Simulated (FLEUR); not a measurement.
# Ta2C (P-3m1) in FLEUR: band structure with PBEsol+U

Aim: the band structure of Ta2C with PBEsol+U.

Everything below comes from runs of FLEUR MaX-R8.1 (patched build s14). Logs are shortened: lines on timing, memory, paths and dates and some standing lists are left out, and cuts for length are marked.

## (1) The crystal as given

Symmetry: P-3m1, No. 164, trigonal system. Conventional cell: a = 3.106 Å, b = 3.106 Å, c = 4.946 Å, α = 90.00°, β = 90.00°, γ = 120.00°. Ta (site symmetry 3m) is surrounded by 3 C at 2.18 Å. C (site symmetry -3m) is surrounded by 6 Ta at 2.18 Å.

## (2) Band structure, PBEsol+U, collinear spin, random start

The input, inp.xml:

```xml
<?xml version="1.0" encoding="UTF-8" standalone="no"?>
<fleurInput fleurInputVersion="0.39">
   <comment>
      Ta2C                                                                                                
   </comment>
   <calculationSetup>
      <cutoffs Kmax="4.66" Gmax="14.4" GmaxXC="14.4" numbands="0"/>
      <scfLoop itmax="100" minDistance="0.0002" maxIterBroyd="50" imix="Anderson" alpha="0.05" precondParam="0.0" spinf="2.0"/>
      <coreElectrons ctail="T" frcor="F" kcrel="0" coretail_lmax="0"/>
      <xcFunctional name="PBEs" relativisticCorrections="F"/>
      <magnetism jspins="2"/>
      <soc l_soc="F" theta="0.0" phi="0.0" spav="F"/>
      <expertModes spex="0" secvar="F"/>
      <geometryOptimization l_f="F" forcealpha="1.0" forcemix="BFGS" epsdisp="0.00001" epsforce="0.00001"/>
      <ldaU l_linMix="F" mixParam="0.05" spinf="1.0"/>
   </calculationSetup>
   <cell>
      <bzIntegration valenceElectrons="58.0" mode="hist" fermiSmearingEnergy="0.00183747">
         <kPointListSelection listName="default-1"/>
         <!-- k-points included here -->
         <xi:include xmlns:xi="http://www.w3.org/2001/XInclude" href="kpts.xml"> </xi:include>
      </bzIntegration>
      <!-- symmetry operations included here -->
      <xi:include xmlns:xi="http://www.w3.org/2001/XInclude" href="sym.xml"> </xi:include>
      <bulkLattice scale="1.0">
         <bravaisMatrix>
[... 46 lines left out ...]
         <energyParameters s="2" p="2" d="3" f="4"/>
         <lo type="SCLO" l="0" n="2" eDeriv="2"/>
         <lo type="SCLO" l="1" n="2" eDeriv="2"/>
         <lo type="SCLO" l="2" n="3" eDeriv="2"/>
      </species>
   </atomSpecies>
   <atomGroups>
      <atomGroup species="Tantalum (-.311">
         <relPos label="                   1">-1.000/3.000 1.000/3.000 -.2520100000</relPos>
         <force calculate="T" relaxXYZ="TTT"/>
      </atomGroup>
      <atomGroup species="Tantalum (-.261">
         <relPos label="                   2">1.000/3.000 -1.000/3.000 .2520100000</relPos>
         <force calculate="T" relaxXYZ="TTT"/>
      </atomGroup>
      <atomGroup species="Carbon (C)">
         <relPos label="                   3">.0000000000 .0000000000 .0000000000</relPos>
         <force calculate="T" relaxXYZ="TTT"/>
      </atomGroup>
   </atomGroups>
   <output dos="F" band="F" slice="F">
      <checks vchk="F" cdinf="F"/>
      <bandDOS minEnergy="-.5*Htr" maxEnergy="0.5*Htr" sigma="0.015" storeEVData="T"/>
      <vacuumDOS vacdos="F" integ="F" star="F" nstars="0" locx1="0.0" locy1="0.0" locx2="0.0" locy2="0.0" nstm="0" tworkf="0.0"/>
      <unfoldingBand unfoldBand="F" supercellX="1" supercellY="1" supercellZ="1"/>
      <plotting iplot="0" polar="F">
         <plot TwoD="T" vec1="  1.0  0.0  0.0" vec2="  0.0  1.0  0.0" vec3="  0.0  0.0  1.0" zero="  0.0  0.0  0.0" file="plot"/>
      </plotting>
      <chargeDensitySlicing numkpt="0" minEigenval="0.0" maxEigenval="0.0" nnne="0" pallst="F"/>
      <specialOutput eonly="F"/>
      <magneticCircularDichroism mcd="F" energyLo="-10.0" energyUp="0.0"/>
   </output>
  <!-- We include the file relax.xml here to enable relaxations (see documentation) -->
  <xi:include xmlns:xi="http://www.w3.org/2001/XInclude" href="relax.xml"> <xi:fallback/> </xi:include>
</fleurInput>
```

The input, crystal.txt:

```
Ta2C
&input cartesian=F /
3.1059000000  0.0000000000  0.0000000000
-1.5529500000  2.6897883016  0.0000000000
0.0000000000  0.0000000000  4.9464000000
1.8897261246
1.0 1.0 1.0

3
73 0.6666666667  0.3333333333  0.7479900000 : -0.311
73 0.3333333333  0.6666666667  0.2520100000 : -0.261
6 0.0000000000  0.0000000000  0.0000000000

&kpt div1=8 div2=8 div3=5 gamma=T /
```

The input, inp.xml (bands):

```
<?xml version="1.0" encoding="UTF-8" standalone="no"?>
<fleurInput fleurInputVersion="0.39">
   <comment>
      Ta2C                                                                                                
   </comment>
   <calculationSetup>
      <cutoffs Kmax="4.66" Gmax="14.4" GmaxXC="14.4" numbands="0"/>
      <scfLoop itmax="100" minDistance="0.0002" maxIterBroyd="50" imix="Anderson" alpha="0.05" precondParam="0.0" spinf="2.0"/>
      <coreElectrons ctail="T" frcor="F" kcrel="0" coretail_lmax="0"/>
      <xcFunctional name="PBEs" relativisticCorrections="F"/>
      <magnetism jspins="2"/>
      <soc l_soc="F" theta="0.0" phi="0.0" spav="F"/>
      <expertModes spex="0" secvar="F"/>
      <geometryOptimization l_f="F" forcealpha="1.0" forcemix="BFGS" epsdisp="0.00001" epsforce="0.00001"/>
      <ldaU l_linMix="F" mixParam="0.05" spinf="1.0"/>
   </calculationSetup>
   <cell>
      <bzIntegration valenceElectrons="58.0" mode="hist" fermiSmearingEnergy="0.00183747">
         <kPointListSelection listName="path-1"/>
         <!-- k-points included here -->
         <xi:include xmlns:xi="http://www.w3.org/2001/XInclude" href="kpts.xml"> </xi:include>
      </bzIntegration>
      <!-- symmetry operations included here -->
      <xi:include xmlns:xi="http://www.w3.org/2001/XInclude" href="sym.xml"> </xi:include>
      <bulkLattice scale="1.0">
         <bravaisMatrix>
            <row-1>    5.8693003703951403     0.0000000000000000     0.0000000000000000</row-1>
[... 45 lines left out ...]
         <energyParameters s="2" p="2" d="3" f="4"/>
         <lo type="SCLO" l="0" n="2" eDeriv="2"/>
         <lo type="SCLO" l="1" n="2" eDeriv="2"/>
         <lo type="SCLO" l="2" n="3" eDeriv="2"/>
      </species>
   </atomSpecies>
   <atomGroups>
      <atomGroup species="Tantalum (-.311">
         <relPos label="                   1">-1.000/3.000 1.000/3.000 -.2520100000</relPos>
         <force calculate="T" relaxXYZ="TTT"/>
      </atomGroup>
      <atomGroup species="Tantalum (-.261">
         <relPos label="                   2">1.000/3.000 -1.000/3.000 .2520100000</relPos>
         <force calculate="T" relaxXYZ="TTT"/>
      </atomGroup>
      <atomGroup species="Carbon (C)">
         <relPos label="                   3">.0000000000 .0000000000 .0000000000</relPos>
         <force calculate="T" relaxXYZ="TTT"/>
      </atomGroup>
   </atomGroups>
   <output dos="F" band="T" slice="F">
      <checks vchk="F" cdinf="F"/>
      <bandDOS minEnergy="-.5*Htr" maxEnergy="0.5*Htr" sigma="0.015" storeEVData="T"/>
      <vacuumDOS vacdos="F" integ="F" star="F" nstars="0" locx1="0.0" locy1="0.0" locx2="0.0" locy2="0.0" nstm="0" tworkf="0.0"/>
      <unfoldingBand unfoldBand="F" supercellX="1" supercellY="1" supercellZ="1"/>
      <plotting iplot="0" polar="F">
         <plot TwoD="T" vec1="  1.0  0.0  0.0" vec2="  0.0  1.0  0.0" vec3="  0.0  0.0  1.0" zero="  0.0  0.0  0.0" file="plot"/>
      </plotting>
      <chargeDensitySlicing numkpt="0" minEigenval="0.0" maxEigenval="0.0" nnne="0" pallst="F"/>
      <specialOutput eonly="F"/>
      <magneticCircularDichroism mcd="F" energyLo="-10.0" energyUp="0.0"/>
   </output>
  <!-- We include the file relax.xml here to enable relaxations (see documentation) -->
  <xi:include xmlns:xi="http://www.w3.org/2001/XInclude" href="relax.xml"> <xi:fallback/> </xi:include>
</fleurInput>
```

Potentials or basis: all-electron, FLAPW.

Command:

```sh
inpgen -f crystal.txt -profile fastHighL
# inp.xml edited to the form shown
fleur
fleur   # second run, on inp.xml (bands)
```

Log:

```text
Welcome to FLEUR        (www.flapw.de)
      MaX-Release 8.1          (www.max-centre.eu)

 ========== k-point set info ==========
 Selected k-point list: default-1
 k-point list type: mesh
 8 x 8 x 5
 Number of k points: 40

 ------------Calculation Setup---------------------------
 Number of OMP-threads    :            1
 Number of basis functions:          557
 Approximate size of matrices (H+S) per k-point:         0.009 GB
 --------------------------------------------------------
 no density matrix found ... skipping LDA+U
 Reset of history
 Iteration:     1   Distance:      21.96704243 me/bohr^3
 Iteration:     2   Distance:      22.15885343 me/bohr^3
 Iteration:     3   Distance:      18.77095752 me/bohr^3
 Iteration:     4   Distance:       8.47246439 me/bohr^3
 Iteration:     5   Distance:       7.29478311 me/bohr^3
 Iteration:     6   Distance:       2.74385342 me/bohr^3
 Iteration:     7   Distance:       1.40797228 me/bohr^3
 Iteration:     8   Distance:       1.30597648 me/bohr^3
 Iteration:     9   Distance:       0.48484614 me/bohr^3
 Iteration:    10   Distance:       0.15142701 me/bohr^3
 Iteration:    11   Distance:       0.09467412 me/bohr^3
 Iteration:    12   Distance:       0.05998369 me/bohr^3
 Iteration:    13   Distance:       0.04229078 me/bohr^3
 Iteration:    14   Distance:       0.03257204 me/bohr^3
 Iteration:    15   Distance:       0.01051536 me/bohr^3
 Iteration:    16   Distance:       0.01259296 me/bohr^3
 Iteration:    17   Distance:       0.00286700 me/bohr^3
 Iteration:    18   Distance:       0.00270218 me/bohr^3
 Iteration:    19   Distance:       0.00040486 me/bohr^3
 Iteration:    20   Distance:       0.00025243 me/bohr^3
 Iteration:    21   Distance:       0.00020714 me/bohr^3
 Iteration:    22   Distance:       0.00015420 me/bohr^3

 ********************************************************************
 Run finished successfully
 Stop message:
   all done
 ********************************************************************
```

Wall time 5.1 min (1 thread of Intel Xeon Platinum 8488C (Sapphire Rapids), shared host); peak memory 0.16 GiB.

Results:

| Property | Result |
| --- | --- |
| Free energy | -851187.7773 eV |
| Band gap along the path | none (metal or under the smearing width) |
| Net moment | 0.00 μB per cell |
| Valence electrons inside the program's atomic spheres | Ta 24.26; C 2.39 (radii Ta 2.36, C 1.46 bohr) |

Levels at the corners of the path, in eV from the Fermi level:
Spin up:
```
point  band 26  band 27  band 28  band 29  band 30  band 31  band 32  band 33
    Γ    -3.86    -3.86     0.12     0.66     0.66     1.36     1.36     2.58
    M    -4.26    -3.79    -2.38    -0.83     3.35     3.49     4.87     5.29
    K    -4.29    -2.74    -2.12    -2.12     2.30     2.30     4.08     4.49
    Γ    -3.86    -3.86     0.12     0.66     0.66     1.36     1.36     2.58
    A    -4.08    -2.11    -1.95    -0.02    -0.02     3.08     3.08     4.03
    L    -3.91    -2.79    -1.90    -1.53     1.36     1.65     4.85     5.13
    H    -4.59    -1.70    -1.66    -1.66     1.50     2.40     2.40     5.24
    A    -4.08    -2.11    -1.95    -0.02    -0.02     3.08     3.08     4.03
    L    -3.91    -2.79    -1.90    -1.53     1.36     1.65     4.85     5.13
    M    -4.26    -3.79    -2.38    -0.83     3.35     3.49     4.87     5.29
    K    -4.29    -2.74    -2.12    -2.12     2.30     2.30     4.08     4.49
    H    -4.59    -1.70    -1.66    -1.66     1.50     2.40     2.40     5.24
```
Spin down:
```
point  band 25  band 26  band 27  band 28  band 29  band 30  band 31  band 32  band 33  band 34
    Γ    -4.05    -3.86    -3.86     0.12     0.66     0.66     1.36     1.36     2.58     2.69
    M    -4.75    -4.26    -3.79    -2.38    -0.83     3.35     3.49     4.87     5.29     5.40
    K    -5.92    -4.29    -2.74    -2.12    -2.12     2.30     2.30     4.08     4.49     4.49
    Γ    -4.05    -3.86    -3.86     0.12     0.66     0.66     1.36     1.36     2.58     2.69
    A    -4.08    -4.08    -2.11    -1.95    -0.02    -0.02     3.08     3.08     4.03     4.03
    L    -4.94    -3.91    -2.79    -1.90    -1.53     1.36     1.65     4.85     5.13     5.28
    H    -6.23    -4.59    -1.70    -1.66    -1.66     1.50     2.40     2.40     5.24     5.24
    A    -4.08    -4.08    -2.11    -1.95    -0.02    -0.02     3.08     3.08     4.03     4.03
    L    -4.94    -3.91    -2.79    -1.90    -1.53     1.36     1.65     4.85     5.13     5.28
    M    -4.75    -4.26    -3.79    -2.38    -0.83     3.35     3.49     4.87     5.29     5.40
    K    -5.92    -4.29    -2.74    -2.12    -2.12     2.30     2.30     4.08     4.49     4.49
    H    -6.23    -4.59    -1.70    -1.66    -1.66     1.50     2.40     2.40     5.24     5.24
```

Eigenvalues of the final occupation matrices:
```csv
site,spin,trace,eigenvalues
atom type 1,1,0.91,0.15 0.15 0.18 0.22 0.22
atom type 2,1,0.91,0.15 0.15 0.18 0.22 0.22
atom type 1,2,0.91,0.15 0.15 0.18 0.22 0.22
atom type 2,2,0.91,0.15 0.15 0.18 0.22 0.22
```

Core levels (eV from the Fermi level):
```csv
atom,levels
1 Ta,"1s1/2 -67251.6, 2s1/2 -11544.7, 2p1/2 -11033.0, 2p3/2 -9763.4, 3s1/2 -2641.9, 3p1/2 -2414.6, 3p3/2 -2141.3, 4s1/2 -535.7, 3d3/2 -1757.7, 3d5/2 -1698.2, 4p1/2 -442.1, 4p3/2 -379.1, 4d3/2 -225.3, 4d5/2 -213.7"
2 Ta,"1s1/2 -67251.6, 2s1/2 -11544.7, 2p1/2 -11033.0, 2p3/2 -9763.4, 3s1/2 -2641.9, 3p1/2 -2414.6, 3p3/2 -2141.3, 4s1/2 -535.7, 3d3/2 -1757.7, 3d5/2 -1698.2, 4p1/2 -442.1, 4p3/2 -379.1, 4d3/2 -225.3, 4d5/2 -213.7"
3 C,1s1/2 -264.2
```

Caveat: spin-orbit coupling is left out, which moves the levels of the heavy elements; the U is typed as a test and isn't derived for this compound. The state reached can hang on the start; a lower one may exist.
